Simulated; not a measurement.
## La2Ti2O7: O-17 NMR of the central transition

Cell: a computed structure from the Materials Project (it need not be an observed phase).

```cif
data_La2Ti2O7
_symmetry_space_group_name_H-M 'Cmc2_1'
_symmetry_Int_Tables_number 36
_cell_length_a 3.9137
_cell_length_b 25.5973
_cell_length_c 5.5697
_cell_angle_alpha 90.000
_cell_angle_beta 90.000
_cell_angle_gamma 90.000
loop_
_atom_site_label
_atom_site_type_symbol
_atom_site_symmetry_multiplicity
_atom_site_Wyckoff_symbol
_atom_site_fract_x
_atom_site_fract_y
_atom_site_fract_z
La1 La 4 a 0.5000 0.2024 0.6622
La3 La 4 a 0.5000 0.0528 0.2445
Ti5 Ti 4 a 0.5000 0.6627 0.2035
Ti7 Ti 4 a 0.5000 0.5603 0.7410
O9 O 4 a 0.5000 0.7196 0.4185
O11 O 4 a 0.5000 0.6169 0.5506
O13 O 4 a 0.5000 0.1534 0.2432
O15 O 4 a 0.5000 0.0493 0.7686
O17 O 4 a 0.5000 0.5110 0.4762
O19 O 4 a 0.5000 0.4079 0.5596
O21 O 4 a 0.5000 0.2976 0.4364
```

One atom of each set is listed; the run and its k-mesh use a cell of 22 atoms with edges of 12.95, 12.95, 5.57 Å.

Computed with an electronic-structure code: DFT, PBE, plane waves and PAW, scalar-relativistic, 420 eV cutoff, Γ-centred 5×5×4 k-points, Fermi–Dirac smearing 0.02 eV.

O-17 has I = 5/2 and Q = -25.58 mb (Pyykkö 2018); at 28.2 T its Larmor frequency is ν₀ = 162.8 MHz. Only the quadrupole interaction is simulated: positions count from each site's isotropic chemical shift, and J coupling is left out, as are shift anisotropy and dipolar coupling, which fast spinning averages.

(1) Give C_Q, η, the quadrupolar product P_Q = |C_Q|(1 + η²/3)^½, the second-order isotropic shift and the breadth of the pattern (fast magic-angle spinning) for each O site.

## Answers

(1) 

| site | first shell | C_Q (MHz) | η | P_Q (MHz) | δ_QIS (ppm) | breadth (kHz) |
| --- | --- | --- | --- | --- | --- | --- |
| O9 | 1 Ti at 1.89 Å, 3 La at 2.42–2.45 Å | 0.312 | 0.21 | 0.314 | -0.0223 | 0.00821 |
| O11 | 2 Ti at 1.80–2.26 Å, angle 157°; also 4 La at 3.00–3.07 Å | -0.416 | 0.97 | 0.478 | -0.0516 | 0.0185 |
| O13 | 2 Ti at 1.98 Å, angle 161°; also 2 La at 2.58–2.65 Å | -1.33 | 0.57 | 1.41 | -0.447 | 0.169 |
| O15 | 2 Ti at 1.98 Å, angle 161°; also 3 La at 2.62–2.92 Å | 1.23 | 0.80 | 1.35 | -0.412 | 0.152 |
| O17 | 2 Ti at 1.94–2.25 Å; also 4 La at 2.58–2.95 Å | -0.767 | 0.49 | 0.796 | -0.144 | 0.0543 |
| O19 | 2 Ti at 1.95–1.98 Å, 2 La at 2.43 Å | -1.13 | 0.62 | 1.20 | -0.325 | 0.122 |
| O21 | 1 Ti at 1.80 Å; also 3 La at 2.48–2.74 Å | -0.337 | 0.74 | 0.367 | -0.0304 | 0.0113 |

δ_QIS = −(ν_Q²/30ν₀²)[I(I+1) − 3/4](1 + η²/3) × 10⁶ ppm with ν_Q = 3|C_Q|/[2I(2I−1)]; it falls as 1/B₀² in ppm, and the breadth as 1/B₀ in kHz.

At O13 V_zz points along the line of its two bonds (within 1°). At O17 V_zz points along the shorter of its two bonds, to Ti (within 11°).

Without spin–orbit coupling (the program notes it for La) the gradients can shift by some per cent, and by up to a factor of two, as the program warns.

Timing: the run behind this (22 atoms in its input) took 3 min on one thread of Arm Neoverse V2. The command was `dft run input.yaml --threads 1 --pin off --max-ram 2560MiB --backend cpu --events-out ev --progress --plain --runs-dir out`. The host was shared, so the time is rough. The program was a development build.
